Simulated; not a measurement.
# Cu (I4/mmm): further runs

The runs below take Cu through equation of state, optical spectrum, density of states, with BPBE+D4, LDA+D4, B3LYP5.

All numbers are computed with an electronic-structure code; they aren't measurements. Logs are shortened: lines on timing, memory, paths and dates and some standing lists are left out, and cuts for length are marked.

**1. The crystal as given**

Symmetry: I4/mmm, No. 139, tetragonal system. The conventional cell has a = 2.886 Å, b = 2.886 Å, c = 2.752 Å, α = 90.00°, β = 90.00°, γ = 90.00°. Around Cu (site symmetry 4/mmm) lie 10 Cu at 2.46 to 2.75 Å.

This isn't the form of Cu at room conditions, which is fcc.

**2. Equation of state, BPBE+D4 (volume scaled by 1.08)**

Contents of run.py:

```python
import json

import ase.io
import numpy as np
import spglib
from ase.calculators.calculator import CalculationFailed, Calculator
from ase.stress import full_3x3_to_voigt_6_stress
from ase.units import GPa
from ase.eos import EquationOfState

import dft as az

class DftCalculator(Calculator):
    implemented_properties = ["energy", "free_energy", "forces", "stress", "magmom"]

    def calculate(self, atoms, properties, system_changes):
        super().calculate(atoms, properties, system_changes)
        structure = atoms.copy()
        structure.set_constraint()
        structure.set_momenta(None)
        structure.set_masses(None)
        outcome = (
            az.Crystal.from_ase(structure)
            .calculation()
            .basis(xc_grid=2)
            .kpoints(13, 13, 13)
            .functional(exchange="b88", correlation="pbe", dispersion="d4")
            .pseudopotentials(kind="nc", accuracy="stringent")
            .scf(tolerance=2e-10)
            .occupations(method="gaussian", width=0.15)
            .forces()
            .stress()
            .run(threads=2)
        )
        if not outcome.report["converged"]:
            raise CalculationFailed("SCF not converged")
        report = outcome.report
        self.results = {
            "free_energy": report["lagrangian_ev"],
            "energy": report["lagrangian_ev"],
            "forces": np.array(report["forces_ev_ang"]),
            "stress": -GPa * full_3x3_to_voigt_6_stress(report["stress_gpa"]),
            "magmom": report["magnetization_mub"],
        }

np.set_printoptions(precision=5, suppress=True, linewidth=110)
atoms = ase.io.read("Cu.cif")
cell, frac, numbers = spglib.find_primitive((atoms.cell[:], atoms.get_scaled_positions(), atoms.numbers), symprec=1e-5)
atoms = ase.Atoms(numbers, cell=cell, scaled_positions=frac, pbc=True)
atoms.calc = DftCalculator()
cell = atoms.cell.copy()
volumes, energies = [], []
for x in (0.94, 0.96, 0.98, 1.0, 1.02, 1.04, 1.06):
    atoms.set_cell(cell * x ** (1 / 3), scale_atoms=True)
    volumes.append(atoms.get_volume() / len(atoms))
    energies.append(atoms.get_potential_energy() / len(atoms))
    print(f"x {x:.2f}  V = {volumes[-1]:.4f} A^3/atom  E = {energies[-1]:.6f} eV/atom  P = {-atoms.get_stress()[:3].mean() / GPa:.3f} GPa")
v0, e0, b0 = EquationOfState(volumes, energies, eos="vinet").fit()
print(f"V0 = {v0:.4f} A^3/atom, E0 = {e0:.6f} eV/atom, B0 = {b0 / GPa:.2f} GPa")
```

Contents of Cu.cif:

```cif
data_Cu
_cell_length_a 2.96057025
_cell_length_b 2.96057025
_cell_length_c 2.82367942
_cell_angle_alpha 90.00000000
_cell_angle_beta 90.00000000
_cell_angle_gamma 90.00000000
_space_group_name_H-M_alt 'I4/mmm'
_space_group_name_Hall '-I 4 2'
_space_group_IT_number 139
loop_
_space_group_symop_operation_xyz
'x,y,z'
'-x,-y,-z'
'-y,x,z'
'y,-x,-z'
'-x,-y,z'
'x,y,-z'
'y,-x,z'
'-y,x,-z'
'x,-y,-z'
'-x,y,z'
'-y,-x,-z'
'y,x,z'
'-x,y,-z'
'x,-y,z'
'y,x,-z'
'-y,-x,z'
'x+1/2,y+1/2,z+1/2'
'-x+1/2,-y+1/2,-z+1/2'
'-y+1/2,x+1/2,z+1/2'
'y+1/2,-x+1/2,-z+1/2'
'-x+1/2,-y+1/2,z+1/2'
'x+1/2,y+1/2,-z+1/2'
'y+1/2,-x+1/2,z+1/2'
'-y+1/2,x+1/2,-z+1/2'
'x+1/2,-y+1/2,-z+1/2'
'-x+1/2,y+1/2,z+1/2'
'-y+1/2,-x+1/2,-z+1/2'
'y+1/2,x+1/2,z+1/2'
'-x+1/2,y+1/2,-z+1/2'
'x+1/2,-y+1/2,z+1/2'
'y+1/2,x+1/2,-z+1/2'
'-y+1/2,-x+1/2,z+1/2'
loop_
_atom_site_label
_atom_site_type_symbol
_atom_site_symmetry_multiplicity
_atom_site_Wyckoff_symbol
_atom_site_fract_x
_atom_site_fract_y
_atom_site_fract_z
_atom_site_occupancy
Cu1 Cu 2 a 0.0000000000 0.0000000000 0.0000000000 1
```

Potentials or basis: PseudoDojo stringent.

On the command line:

```console
$ python run.py
```

The log of the run:

```text
DeckWarning: basis.ecutwfc = 1414.992085 eV, auto-derived from the records' recommended cutoffs: set by Cu (normal level)
DeckWarning: the engine holds no damping parameters fitted to this dispersion correction and functional, so the run takes those fitted to blyp (hamiltonian.dispersion, under Limitations)
DeckWarning: output.stress: scf.convergence.dr2_threshold = 2e-10 eV is looser than the 1e-10 eV advised for a printed stress (1e-10 eV for each atom of the cell: 1). What an SCF threshold leaves in a stress goes as its square root, and in the free energy as the threshold itself, and one threshold admits the most on a small cell: of the crystals measured, under no hybrid functional and no lock of the moments, on runs that ended w [...]
PlacementWarning: RAYON_NUM_THREADS=2 ignored (pool sized by the plan → 2); use plan(threads=…)
x 0.94  V = 11.6323 A^3/atom  E = -5263.038193 eV/atom  P = -10.628 GPa
x 0.96  V = 11.8798 A^3/atom  E = -5263.019692 eV/atom  P = -13.261 GPa
x 0.98  V = 12.1272 A^3/atom  E = -5262.997402 eV/atom  P = -15.543 GPa
x 1.00  V = 12.3747 A^3/atom  E = -5262.971831 eV/atom  P = -17.516 GPa
x 1.02  V = 12.6222 A^3/atom  E = -5262.943426 eV/atom  P = -19.217 GPa
x 1.04  V = 12.8697 A^3/atom  E = -5262.912581 eV/atom  P = -20.681 GPa
x 1.06  V = 13.1172 A^3/atom  E = -5262.879641 eV/atom  P = -21.934 GPa
UserWarning: The minimum volume of your fit is not in your volumes.  You may not have a minimum in your dataset!
V0 = 10.8782 A^3/atom, E0 = -5263.064940 eV/atom, B0 = 187.14 GPa
```

engine_input.yaml:

```text
crystal:
  lattice:
    - [-1.4500667453882785, 1.4500667453882785, 1.3830185676490068]
    - [1.4500667453882785, -1.4500667453882785, 1.3830185676490068]
    - [1.4500667453882785, 1.4500667453882785, -1.3830185676490068]
  atoms:
    - { symbol: Cu, position: [0.0, 0.0, 0.0] }
basis:
  xc_grid: 2
kpoints:
  mp_grid:
    grid: [13, 13, 13]
hamiltonian:
  xc:
    exchange: b88
    correlation: pbe
  dispersion: d4
  pseudopotentials:
    kind: nc
    accuracy: stringent
scf:
  convergence:
    dr2_threshold: 2.0e-10
  occupations:
    method: gaussian
    width: 0.15
output:
  forces: true
  stress: true
```

Run time: 37 s. Hardware: 2 threads of Arm Neoverse V1, shared host; peak memory 0.51 GiB.

What came out:

```
Equilibrium volume                        : 10.89 Å³/atom (rough: see the caveat)
Bulk modulus at fixed shape and positions : 190 GPa (rough)
```

Energy against volume, from the lowest point:
| volume (Å³/atom) | energy (meV/atom) |
| --- | --- |
| 11.632 | 0.00 |
| 11.880 | 18.50 |
| 12.127 | 40.79 |
| 12.375 | 66.36 |
| 12.622 | 94.77 |
| 12.870 | 125.61 |
| 13.117 | 158.55 |

Caveat: the potentials were made for another functional, which shifts forces and pressure; the minimum lies near or beyond the end of the volumes run; the cell was scaled at fixed shape and fractional positions, which overstates the stiffness of a crystal with free parameters, most of all of layers and chains; the dispersion damping was fitted for another functional or another form of the correction; the thresholds are loose for stress.

**3. Optical spectrum, LDA+D4**

Contents of run.py:

```python
import json

import ase.io
import numpy as np

import dft as az

atoms = ase.io.read("Cu.cif")
atoms.info.pop("occupancy", None)

calculation = (
    az.Crystal.from_ase(atoms)
    .calculation()
    .kpoints(9, 9, 10)
    .functional("lda", dispersion="d4")
    .pseudopotentials(kind="paw", partial_waves="polarizable")
    .scf(extra_bands=12)
    .occupations(method="tetrahedron_uncorrected")
    .optics(energy_range=(0.0, 14.0), broadening_width=0.2, nscf_kmesh=(12, 12, 13))
)
outcome = calculation.run(threads=2, events_out="events.jsonl")

report = outcome.report
for line in open("events.jsonl"):
    event = json.loads(line)
    if event["event"] == "scf_iter":
        d = event["data"]
        print(f"SCF {d['iter']:3d}  HF = {d['harris_foulkes_ev']:.6f} eV  dr2 = {d['dr2_ev']:.2e} eV")
    elif event["event"] in ("relax_step", "md_step"):
        d = event["data"]
        print(f"{event['event']} {d['step']:3d}  E = {d['lagrangian_ev']:.6f} eV")
np.set_printoptions(precision=5, suppress=True, linewidth=110)
print("converged:", report["converged"], "after", report["n_iterations"], "iterations")
print(f"free energy {report['free_energy_ev']:.6f} eV, Fermi level {report['fermi_energy_ev']:.4f} eV")
for key in ("band_edges_ev", "magnetization_mub", "site_moments_mub", "site_moments_nc_mub", "forces_ev_ang",
                "stress_gpa"):
    if report.get(key) is not None:
        print(key, np.array(report[key]), sep="\n")
```

Cu.cif: that of step 2 with these lines changed.

```diff
@@ -1,5 +1,5 @@
 data_Cu
-_cell_length_a 2.96057025
-_cell_length_b 2.96057025
-_cell_length_c 2.82367942
+_cell_length_a 2.88558664
+_cell_length_b 2.88558664
+_cell_length_c 2.75216290
 _cell_angle_alpha 90.00000000
```

Potentials or basis: built-in PAW polarizable.

On the command line:

```console
$ python run.py
```

The log of the run:

```text
DeckWarning: basis.ecutwfc = 420 eV, auto-derived from the records' recommended cutoffs: set by Cu (normal level)
DeckWarning: the engine holds no damping parameters fitted to this dispersion correction and functional, so the run takes those fitted to pbe (hamiltonian.dispersion, under Limitations)
PlacementWarning: RAYON_NUM_THREADS=2 ignored (pool sized by the plan → 2); use plan(threads=…)
RunWarning: output.optics found no split into filled and empty bands, so it gives no eps_inf: at k=5 band 19 holds 0.333 electrons, where an insulator holds 2 in each band up to the highest filled one and none above it (bands and k-points counted from 0, the k-points in the symmetry-reduced set that the sum ran over: that of output.optics.nscf_kmesh where it is set). The table's columns eps2_interband_… and eps1_interband_… hold [...]
SCF   1  HF = -13112.385306 eV  dr2 = 6.96e-02 eV
SCF   2  HF = -13112.378186 eV  dr2 = 1.93e-02 eV
SCF   3  HF = -13112.368427 eV  dr2 = 4.03e-04 eV
SCF   4  HF = -13112.368234 eV  dr2 = 6.32e-06 eV
SCF   5  HF = -13112.368240 eV  dr2 = 1.20e-06 eV
SCF   6  HF = -13112.368232 eV  dr2 = 1.88e-07 eV
SCF   7  HF = -13112.368232 eV  dr2 = 7.08e-09 eV
SCF   8  HF = -13112.368232 eV  dr2 = 1.01e-10 eV
SCF   9  HF = -13112.368232 eV  dr2 = 2.09e-13 eV
converged: True after 9 iterations
free energy -13112.368232 eV, Fermi level 17.0801 eV
magnetization_mub
0.0
```

optics.tsv:

```text
# E[eV]	eps2_interband_xx	eps2_interband_yy	eps2_interband_zz	eps2_interband_xy	eps2_interband_xz	eps2_interband_yz	eps1_interband_xx	eps1_interband_yy	eps1_interband_zz	eps1_interband_xy	eps1_interband_xz	eps1_interband_yz
# format = dft-optics/6
[... 13 lines left out ...]
0.050000	1.262971e-4	1.262971e-4	8.576114e-3	6.617445e-24	0.000000e0	0.000000e0	9.727991e0	9.727991e0	9.203153e0	1.797741e-18	0.000000e0	0.000000e0
[... 1346 lines left out ...]
13.520000	1.547108e0	1.547108e0	1.831279e0	-4.336809e-19	0.000000e0	0.000000e0	-9.444087e-3	-9.444087e-3	5.417711e-2	-7.886552e-19	0.000000e0	0.000000e0
13.530000	1.534188e0	1.534188e0	1.821241e0	-4.336809e-19	0.000000e0	0.000000e0	-1.343220e-2	-1.343220e-2	3.387337e-2	9.441760e-19	0.000000e0	0.000000e0
13.540000	1.520875e0	1.520875e0	1.809434e0	4.336809e-19	0.000000e0	0.000000e0	-1.676182e-2	-1.676182e-2	1.406414e-2	-7.554461e-20
```

engine_input.yaml:

```text
crystal:
  lattice:
    - [2.88558664, 0.0, 0.0]
    - [0.0, 2.88558664, 0.0]
    - [0.0, 0.0, 2.7521629]
  atoms:
    - { symbol: Cu, position: [0.0, 0.0, 0.0] }
    - { symbol: Cu, position: [0.5, 0.5, 0.5] }
kpoints:
  mp_grid:
    grid: [9, 9, 10]
hamiltonian:
  xc: lda
  dispersion: d4
  pseudopotentials:
    kind: paw
    partial_waves: polarizable
scf:
  n_extra_bands: 12
  occupations:
    method: tetrahedron_uncorrected
output:
  optics:
    e_range: [0.0, 14.0]
    sigma: 0.2
    nscf_kmesh:
      grid: [12, 12, 13]
```

It took 6.4 s on 2 threads of Arm Neoverse V1, shared host; peak memory 0.46 GiB.

What came out:

```
Free energy            : -13112.3682 eV
Band gap on the k mesh : none (metal or under the smearing width)
```

Levels at points of the mesh, in eV from the Fermi level:
| k point | band 17 | band 18 | band 19 | band 20 | band 21 | band 22 |
| --- | --- | --- | --- | --- | --- | --- |
| (0.00, 0.00, 0.00) | -1.66 | -1.66 | -1.61 | 7.53 | 7.53 | 9.37 |
| (0.00, 0.00, -0.50) | -2.52 | -2.52 | -1.16 | -1.16 | 14.46 | 14.46 |

Caveat: pairwise dispersion overbinds metals, which lowers pressure and volume; the dispersion damping was fitted for another functional or another form of the correction.

**4. Density of states, B3LYP5**

run.py: that of step 3 with these lines changed.

```diff
@@ -4,2 +4,3 @@
 import numpy as np
+import spglib
 
@@ -8,3 +9,4 @@
 atoms = ase.io.read("Cu.cif")
-atoms.info.pop("occupancy", None)
+cell, frac, numbers = spglib.find_primitive((atoms.cell[:], atoms.get_scaled_positions(), atoms.numbers), symprec=1e-5)
+atoms = ase.Atoms(numbers, cell=cell, scaled_positions=frac, pbc=True)
 
@@ -13,8 +15,11 @@
     .calculation()
-    .kpoints(9, 9, 10)
-    .functional("lda", dispersion="d4")
-    .pseudopotentials(kind="paw", partial_waves="polarizable")
-    .scf(extra_bands=12)
-    .occupations(method="tetrahedron_uncorrected")
-    .optics(energy_range=(0.0, 14.0), broadening_width=0.2, nscf_kmesh=(12, 12, 13))
+    .kpoints(10, 10, 10)
+    .functional("b3lyp5")
+    .pseudopotentials(kind="paw")
+    .scf(extra_bands=6)
+    .occupations(method="gaussian", width=0.02)
+    .density_of_states(energy_step=0.05, projected=False)
+    .forces()
+    .stress()
+    .band_table(publish=True)
 )
```

Cu.cif is that of step 3.

Potentials or basis: built-in PAW.

On the command line:

```console
$ python run.py
```

It took 39 s on 2 threads of Arm Neoverse V1, shared host; peak memory 1.4 GiB.

The run converged. Its results:

```yaml
Free_energy: -6628.8490 eV
Pressure: 14.0 GPa
Band_gap_on_the_k_mesh: none (metal or under the smearing width)
Density_of_states_at_the_Fermi_level: 0.23 states/eV per cell
```

Stress tensor (GPa, compression positive):
```
14.94  0.00  0.00
 0.00 14.94  0.00
 0.00  0.00 12.06
```

Levels at points of the mesh, in eV from the Fermi level:
```tsv
k point	band 6	band 7	band 8	band 9	band 10	band 11	band 12	band 13	band 14	band 15
(0.00, 0.00, 0.00)	-4.78	-4.59	-4.59	-3.69	-3.49	26.57	26.57	27.85	30.34	30.34
(0.00, 0.00, -0.50)	-5.27	-3.73	-3.47	-2.62	-0.86	5.12	20.16	20.36	24.41	27.37
(0.00, -0.50, 0.00)	-5.51	-3.58	-3.29	-2.55	-0.33	5.71	18.87	18.92	23.25	26.25
(-0.50, -0.50, -0.50)	-6.31	-2.83	-2.83	-2.75	8.98	8.98	10.89	15.02	15.66	18.36
```

States per cell in windows of 1 eV (zero at the Fermi level; states under -8 eV left out):
| from (eV) | total |
| --- | --- |
| -8.0 | 0.18 |
| -7.0 | 0.80 |
| -6.0 | 2.40 |
| -5.0 | 2.31 |
| -4.0 | 3.74 |
| -3.0 | 0.93 |
| -2.0 | 0.20 |
| -1.0 | 0.22 |
| 0.0 | 0.22 |
| 1.0 | 0.21 |
| 2.0 | 0.20 |
| 3.0 | 0.17 |
| 4.0 | 0.12 |
| 5.0 | 0.10 |
| 6.0 | 0.26 |
| 7.0 | 0.37 |

Caveat: the potentials were made for another functional, which shifts forces and pressure; the thresholds are loose for stress.

**5. The runs side by side**

```csv
task,level,potentials or basis,cell,k mesh,cutoff (eV),smearing,driver,eos,conventional,broadening,other keys,gap on the mesh (eV)
equation of state,BPBE+D4,PseudoDojo stringent,volume scaled by 1.08,13 × 13 × 13,1415,gaussian 0.15 eV,calculator,vinet,-,-,-,-
optical spectrum,LDA+D4,built-in PAW polarizable,as given,9 × 9 × 10,420,tetrahedron-uncorrected,chain,-,yes,0.2 eV,scf.occupations.width = left out; …,none
density of states,B3LYP5,built-in PAW,as given,10 × 10 × 10,420,gaussian 0.02 eV,chain,-,-,-,-,none
```

Alike in all rows: no spin polarisation.

Caveats: the potentials were made for another functional, which shifts forces and pressure (some runs); the dispersion damping was fitted for another functional or another form of the correction (some runs); the thresholds are loose for stress (some runs); the minimum lies near or beyond the end of the volumes run (some runs); the cell was scaled at fixed shape and fractional positions, which overstates the stiffness of a crystal with free parameters, most of all of layers and chains (some runs); pairwise dispersion overbinds metals, which lowers pressure and volume (some runs).

Absolute energies hang on the potentials; compare differences alone.
